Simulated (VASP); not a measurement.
# TlBr (Fm-3m) in VASP: further runs

One crystal, TlBr, is run at these levels: PBE+D3(BJ); tasks: single point, relaxation of cell and atoms.

Everything below comes from runs of VASP 6.6.1. Logs are shortened: lines on timing, memory, paths and dates and some standing lists are left out, and cuts for length are marked.

### 1 The crystal as given

Symmetry: Fm-3m, No. 225, cubic system. Conventional cell: a = 6.778 Å, b = 6.778 Å, c = 6.778 Å, α = 90.00°, β = 90.00°, γ = 90.00°. Around Tl (site symmetry m-3m) lie 6 Br at 3.39 Å. Br (site symmetry m-3m) is surrounded by 6 Tl at 3.39 Å.

The cell comes from a database or a generator and needn't be the stable form of this composition.

### 2 Single point, PBE+D3(BJ)

INCAR reads:

```
PREC = Accurate
ENCUT = 520
EDIFF = 1E-6
ISMEAR = 0
SIGMA = 0.02
LREAL = F
LASPH = T
NELM = 100
ALGO = Normal
ISIF = 2
LWAVE = F
LCHARG = F
GGA = PE
IVDW = 12
NBANDS = 17
```

KPOINTS reads:

```
regular mesh
0
Gamma
  8 8 8
```

POSCAR reads:

```
TlBr
1.0
    0.0000000000      3.3887568615      3.3887568615
    3.3887568615      0.0000000000      3.3887568615
    3.3887568615      3.3887568615      0.0000000000
Tl Br
1 1
Direct
    0.0000000000      0.0000000000      0.0000000000
    0.5000000000      0.5000000000      0.5000000000
```

Potentials or basis: VASP PAW PBE potentials, release 64 (Tl_d, Br).

Command:

```bash
$ cat potpaw_PBE.64/Tl_d/POTCAR potpaw_PBE.64/Br/POTCAR > POTCAR
$ mpirun -np 1 vasp_std > vasp.out
```

OUTCAR:

```text
PREC = Accurate
   ENCUT = 520
   EDIFF = 1E-6
   ISMEAR = 0
   LREAL = F
   LASPH = T
   NELM = 100
   ISIF = 2
   GGA = PE
   IVDW = 12
 IVDW          = 12

 ion  position               nearest neighbor table
   1  0.000  0.000  0.000-   2 3.39   2 3.39   2 3.39   2 3.39   2 3.39   2 3.39
   2  0.500  0.500  0.500-   1 3.39   1 3.39   1 3.39   1 3.39   1 3.39   1 3.39

  LATTYP: Found a face centered cubic cell.
 ALAT       =     6.7775137230

  Lattice vectors:

 A1 = (   0.0000000000,   3.3887568615,   3.3887568615)
 A2 = (   3.3887568615,   0.0000000000,   3.3887568615)
 A3 = (   3.3887568615,   3.3887568615,   0.0000000000)

Analysis of symmetry for initial positions (statically):
=====================================================================
 Subroutine PRICEL returns:
 Original cell was already a primitive cell.

 Routine SETGRP: Setting up the symmetry group for a
 face centered cubic supercell.

 Subroutine GETGRP returns: Found 48 space group operations
 (whereof 48 operations were pure point group operations)
 out of a pool of 48 trial point group operations.

The static configuration has the point symmetry O_h .

Analysis of symmetry for dynamics (positions and initial velocities):
=====================================================================
 Subroutine PRICEL returns:
 Original cell was already a primitive cell.

 Routine SETGRP: Setting up the symmetry group for a
 face centered cubic supercell.

 Subroutine GETGRP returns: Found 48 space group operations
 (whereof 48 operations were pure point group operations)
 out of a pool of 48 trial point group operations.

The dynamic configuration has the point symmetry O_h .

 Subroutine INISYM returns: Found 48 space group operations
 (whereof 48 operations are pure point group operations),
 and found     1 'primitive' translations

----------------------------------------------------------------------------------------

                                     Primitive cell

  volume of cell :      77.8308

  direct lattice vectors                    reciprocal lattice vectors
     0.000000000  3.388756862  3.388756862    -0.147546732  0.147546732  0.147546732
     3.388756862  0.000000000  3.388756862     0.147546732 -0.147546732  0.147546732
     3.388756862  3.388756862  0.000000000     0.147546732  0.147546732 -0.147546732

  length of vectors
     4.792425913  4.792425913  4.792425913     0.255558436  0.255558436  0.255558436

  position of ions in fractional coordinates (direct lattice)
     0.000000000  0.000000000  0.000000000
     0.500000000  0.500000000  0.500000000

  ion indices of the primitive-cell ions
   primitive index   ion index
                 1           1
                 2           2

----------------------------------------------------------------------------------------

 KPOINTS: regular mesh

Automatic generation of k-mesh.
 Grid dimensions read from file:
 generate k-points for:    8    8    8

 Generating k-lattice:

  Cartesian coordinates                     Fractional coordinates (reciprocal lattice)
    -0.018443341  0.018443341  0.018443341     0.125000000  0.000000000  0.000000000
     0.018443341 -0.018443341  0.018443341     0.000000000  0.125000000  0.000000000
     0.018443341  0.018443341 -0.018443341     0.000000000  0.000000000  0.125000000

  Length of vectors
     0.031944805  0.031944805  0.031944805

  Shift w.r.t. Gamma in fractional coordinates (k-lattice)
     0.000000000  0.000000000  0.000000000

 Subroutine IBZKPT returns following result:
 ===========================================

 Found     29 irreducible k-points:

 Following reciprocal coordinates:
            Coordinates               Weight
  0.000000  0.000000  0.000000      1.000000
  0.125000  0.000000  0.000000      8.000000
  0.250000  0.000000  0.000000      8.000000
  0.375000  0.000000  0.000000      8.000000
  0.500000  0.000000  0.000000      4.000000
  0.125000  0.125000  0.000000      6.000000
[... 16 lines left out ...]
  0.500000  0.250000  0.125000     48.000000
 -0.375000  0.250000  0.125000     24.000000
 [... further k-points ...]
   k-points           NKPTS =     29   k-points in BZ     NKDIM =     29   number of bands    NBANDS=     17
   number of dos      NEDOS =    301   number of ions     NIONS =      2
   total plane-waves  NPLWV =  46656
   dimension x,y,z NGX =    36 NGY =   36 NGZ =   36
   dimension x,y,z NGXF=    72 NGYF=   72 NGZF=   72
   ions per type =               1   1
   NGX,Y,Z   is equivalent  to a cutoff of  12.49, 12.49, 12.49 a.u.
   NGXF,Y,Z  is equivalent  to a cutoff of  24.98, 24.98, 24.98 a.u.
 SYSTEM =  unknown system
   PREC   = accura    normal or accurate (medium, high low for compatibility)
   ISTART =      0    job   : 0-new  1-cont  2-samecut
   ICHARG =      2    charge: 1-file 2-atom 10-const
   ISPIN  =      1    spin polarized calculation?
   LNONCOLLINEAR =      F non collinear calculations
   LSORBIT =      F    spin-orbit coupling
   LASPH  =      T    aspherical Exc in radial PAW
   ENCUT  =  520.0 eV  38.22 Ry    6.18 a.u.   8.91  8.91  8.91*2*pi/ulx,y,z
   NELM   =    100;   NELMIN=  2; NELMDL= -5     # of ELM steps
   EDIFF  = 0.1E-05   stopping-criterion for ELM
   LREAL  =      F    real-space projection
   EDIFFG = 0.1E-04   stopping-criterion for IOM
   NSW    =      0    number of steps for IOM
   IBRION =     -1    ionic relax: 0-MD 1-quasi-New 2-CG
   NFREE  =      0    steps in history (QN), initial steepest desc. (CG)
   ISIF   =      2    stress and relaxation
   ISYM   =      2    0-nonsym 1-usesym 2-fastsym
   POTIM  = 0.5000    time-step for ionic-motion
   TEBEG  =    0.0;   TEEND  =   0.0 temperature during run
   PSTRESS=    0.0 pullay stress
   NELECT =      20.0000    total number of electrons
   NUPDOWN=      -1.0000    fix difference up-down
   EMIN   =  10.00;   EMAX   =-10.00  energy-range for DOS
   EFERMI =   0.00;   METHOD = LEGACY
   ISMEAR =     0;   SIGMA  =   0.02  broadening in eV -4-tet -1-fermi 0-gaus
   EFERMI_NEDOS =   21; number of points for ismear=-14 and -15
   IALGO  =     38    algorithm
   IMIX   =      4    mixing-type and parameters
     AMIX     =   0.40;   BMIX     =  1.00
     AMIX_MAG =   1.60;   BMIX_MAG =  1.00
  volume/ion in A,a.u.               =      38.92       262.61
  Fermi-wavevector in a.u.,A,eV,Ry     =   1.040801  1.966829 14.738742  1.083267
  Thomas-Fermi vector in A             =   2.175393
   LORBIT       =      0    0 simple, 1 ext, 2 COOP (PROOUT), +10 PAW based schemes
   GGA     = PE    functional components
   LHFCALC =     F    Hartree Fock is set to
   AEXX    =    0.0000 exact exchange contribution
   IVDW    =    12    specifies the selected vdW correction
   LEPSILON=     F    determine dielectric tensor
   LRPA    =     F    only Hartree local field effects (RPA)
 non-spin polarized calculation
 Gauss-broadening in eV      SIGMA  =   0.02
  energy-cutoff  :      520.00
  volume of cell :       77.83
 maximum number of plane-waves:      2120
   NGX = 17   NGY = 17   NGZ = 17

 number of electron      20.0000007 magnetization

 Free energy of the ion-electron system (eV)
  ---------------------------------------------------
  ext. energy  EPLUGINS =         0.00000000
  ---------------------------------------------------
  free energy    TOTEN  =        -5.63657112 eV

  energy without entropy =       -5.63657112  energy(sigma->0) =       -5.63657112

 E-fermi :   1.0331     XC(G=0):  -7.8435

 val. band max:        0.9214166470   @ k =   0.5000   0.0000   0.0000
 cond. band min:       3.2352082267   @ k =   0.5000   0.0000   0.0000
 fundamental gap:      2.3137915797
 Fermi energy:         1.0331163339

 k-point     1 :       0.0000    0.0000    0.0000
  band No.  band energies     occupation
      1     -12.6179      2.00000
      2      -9.0036      2.00000
      3      -9.0036      2.00000
      4      -9.0036      2.00000
      5      -8.9935      2.00000
      6      -8.9935      2.00000
[... 9 lines left out ...]
     16       9.1645      0.00000
     17       9.4035      0.00000

 k-point     2 :       0.1250    0.0000    0.0000
  band No.  band energies     occupation
      1     -12.5994      2.00000
      2      -9.0033      2.00000
      3      -9.0022      2.00000
      4      -9.0022      2.00000
      5      -8.9950      2.00000
      6      -8.9950      2.00000
[... 9 lines left out ...]
     16       9.4344      0.00000
     17      10.4733      0.00000

 k-point     3 :       0.2500    0.0000    0.0000
  band No.  band energies     occupation
      1     -12.5539      2.00000
      2      -9.0084      2.00000
      3      -9.0084      2.00000
      4      -9.0030      2.00000
      5      -8.9889      2.00000
      6      -8.9889      2.00000
[... 9 lines left out ...]
     16      10.1023      0.00000
     17      12.0886      0.00000

 k-point     4 :       0.3750    0.0000    0.0000
  band No.  band energies     occupation
      1     -12.5073      2.00000
      2      -9.0169      2.00000
      3      -9.0169      2.00000
      4      -9.0031      2.00000
      5      -8.9804      2.00000
      6      -8.9804      2.00000
[... 9 lines left out ...]
     16      11.0929      0.00000
     17      12.3575      0.00000
[... 343 lines left out ...]
      1     -12.5312      2.00000
      2      -9.0058      2.00000
      3      -9.0013      2.00000
      4      -8.9981      2.00000
      5      -8.9876      2.00000
      6      -8.9762      2.00000
[... 9 lines left out ...]
     16      11.0682      0.00000
     17      11.7676      0.00000

 k-point    23 :       0.5000    0.2500    0.1250
  band No.  band energies     occupation
      1     -12.5013      2.00000
      2      -9.0071      2.00000
      3      -9.0012      2.00000
      4      -8.9951      2.00000
      5      -8.9800      2.00000
      6      -8.9668      2.00000
[... 9 lines left out ...]
     16      11.6526      0.00000
     17      12.3370      0.00000

 k-point    24 :      -0.3750    0.2500    0.1250
  band No.  band energies     occupation
      1     -12.4888      2.00000
      2      -9.0096      2.00000
      3      -8.9970      2.00000
      4      -8.9962      2.00000
      5      -8.9759      2.00000
      6      -8.9634      2.00000
[... 9 lines left out ...]
     16      12.2611      0.00000
     17      12.4514      0.00000

 [... further k-points ...]

------------------------ aborting loop because EDIFF is reached ----------------------------------------

 Edisp (eV)   -0.48325

 E8    (eV) :    -0.2287

  FORCE on cell =-STRESS in cart. coord.  units (eV):
  Direction    XX          YY          ZZ          XY          YZ          ZX
  --------------------------------------------------------------------------------------
  -------------------------------------------------------------------------------------
  Total      -0.01358    -0.01358    -0.01358     0.00000     0.00000    -0.00000
  in kB      -0.27954    -0.27954    -0.27954     0.00000     0.00000    -0.00000
  external pressure =       -0.28 kB  Pullay stress =        0.00 kB

 VOLUME and BASIS-vectors are now :
 -----------------------------------------------------------------------------
  energy-cutoff  :      520.00
  volume of cell :       77.83
      direct lattice vectors                 reciprocal lattice vectors
     0.000000000  3.388756862  3.388756862    -0.147546732  0.147546732  0.147546732
     3.388756862  0.000000000  3.388756862     0.147546732 -0.147546732  0.147546732
     3.388756862  3.388756862  0.000000000     0.147546732  0.147546732 -0.147546732

 POSITION                                       TOTAL-FORCE (eV/Angst)
 -----------------------------------------------------------------------------------
      0.00000      0.00000      0.00000         0.000000      0.000000     -0.000000
      3.38876      3.38876      3.38876         0.000000      0.000000      0.000000
 -----------------------------------------------------------------------------------
    total drift:                                0.000000      0.000000      0.000000

  FREE ENERGIE OF THE ION-ELECTRON SYSTEM (eV)
  ---------------------------------------------------
  free  energy   TOTEN  =        -6.1198177148 eV

  energy  without entropy=       -6.1198177148  energy(sigma->0) =       -6.11981771
```

Run time: 24 s. Hardware: 1 thread of AMD EPYC 9R14 (Zen 4), shared host; peak memory 0.2 GiB.

What came out:

| Property | Result |
| --- | --- |
| Free energy | -6.1198 eV |
| Pressure | 0.0 GPa |
| Band gap on the k mesh | 2.31 eV, direct |
| Dispersion energy per atom | -0.242 eV |

Caveat: spin-orbit coupling is left out, which as a rule narrows the gap of such compounds by several tenths of an eV. A k mesh can miss the band edges.

### 3 Relaxation of cell and atoms, PBE+D3(BJ)

This run uses another cell than the first one, of 37.33 Å³/atom, 0.959 times its volume.

INCAR reads:

```
SYSTEM = TlBr
ALGO = Normal
EDIFF = 1E-6
EDIFFG = -0.005
ENCUT = 600
GGA = PE
IBRION = 2
ISIF = 3
ISMEAR = 0
IVDW = 12
LASPH = .True.
LCHARG = .False.
LREAL = .False.
LWAVE = .False.
NELM = 100
NSW = 100
PREC = Accurate
SIGMA = 0.02
```

KPOINTS reads:

```
k-points
0
Gamma
  8 8 8
  0 0 0
```

POSCAR reads:

```
TlBr
1.0
    0.0000000000      3.3420417635      3.3420417635
    3.3420417635      0.0000000000      3.3420417635
    3.3420417635      3.3420417635      0.0000000000
Tl Br
1 1
Direct
    0.0000000000      0.0000000000      0.0000000000
    0.5000000000      0.5000000000      0.5000000000
```

Potentials or basis: VASP PAW PBE potentials, release 64 (Tl_d, Br).

Command:

```bash
$ cat potpaw_PBE.64/Tl_d/POTCAR potpaw_PBE.64/Br/POTCAR > POTCAR
$ mpirun -np 1 vasp_std > vasp.out
```

Run time: 97 s. Hardware: 1 thread of AMD EPYC 9R14 (Zen 4), shared host; peak memory 0.23 GiB.

Results (log left out):

```
Free energy                            : -6.1195 eV
Relaxed volume                         : 38.90 Å³/atom
Relaxed cell                           : a = 4.792 Å, b = 4.792 Å, c = 4.792 Å, α = 60.00°, β = 60.00°, γ = 60.00°
Space group after relaxing (to 0.05 Å) : Fm-3m (No. 225)
Energy gained by relaxing              : 9.9 meV/atom
Ionic steps                            : 12
Pressure after relaxing                : 0.0 GPa
Band gap on the k mesh                 : 2.31 eV, direct
Dispersion energy per atom             : -0.242 eV
```

The path:
```csv
step,energy change (eV),largest force (eV/Å),pressure (GPa),volume (Å³)
1,0.0000,0.0000,1.32,74.66
2,-0.0197,0.0000,-0.15,78.02
3,-0.0198,0.0000,-0.04,77.87
4,-0.0198,0.0000,0.03,77.77
5,-0.0198,0.0000,0.04,77.77
6,-0.0198,0.0000,0.02,77.78
7,-0.0198,0.0000,0.02,77.78
8,-0.0198,0.0000,0.02,77.78
9,-0.0198,0.0000,0.03,77.78
10,-0.0198,0.0000,0.03,77.78
11,-0.0198,0.0000,0.03,77.79
12,-0.0198,0.0000,0.01,77.79
```

Final structure:
```cif
data_structure
_symmetry_space_group_name_H-M 'P 1'
_symmetry_Int_Tables_number 1
_cell_length_a 4.7916
_cell_length_b 4.7916
_cell_length_c 4.7916
_cell_angle_alpha 60.000
_cell_angle_beta 60.000
_cell_angle_gamma 60.000
_cell_volume 77.79
loop_
_atom_site_label
_atom_site_type_symbol
_atom_site_fract_x
_atom_site_fract_y
_atom_site_fract_z
_atom_site_occupancy
Tl1 Tl 0.00000 0.00000 0.00000 1
Br1 Br 0.50000 0.50000 0.50000 1
```

Levels at points of the mesh, in eV from the valence-band top:
| k point | band 6 | band 7 | band 8 | band 9 | band 10 | band 11 | band 12 | band 13 | band 14 |
| --- | --- | --- | --- | --- | --- | --- | --- | --- | --- |
| (0.00, 0.00, 0.00) | -9.92 | -4.09 | -1.41 | -1.41 | -1.41 | 6.12 | 6.12 | 6.12 | 8.24 |
| (0.50, 0.00, 0.00) | -9.90 | -4.90 | -1.28 | -1.28 | 0.00 | 2.31 | 4.24 | 4.24 | 8.93 |
| (0.50, 0.50, 0.00) | -9.83 | -3.80 | -2.66 | -1.90 | -1.90 | 5.16 | 5.87 | 5.87 | 6.04 |

Caveat: spin-orbit coupling is left out, which as a rule narrows the gap of such compounds by several tenths of an eV.
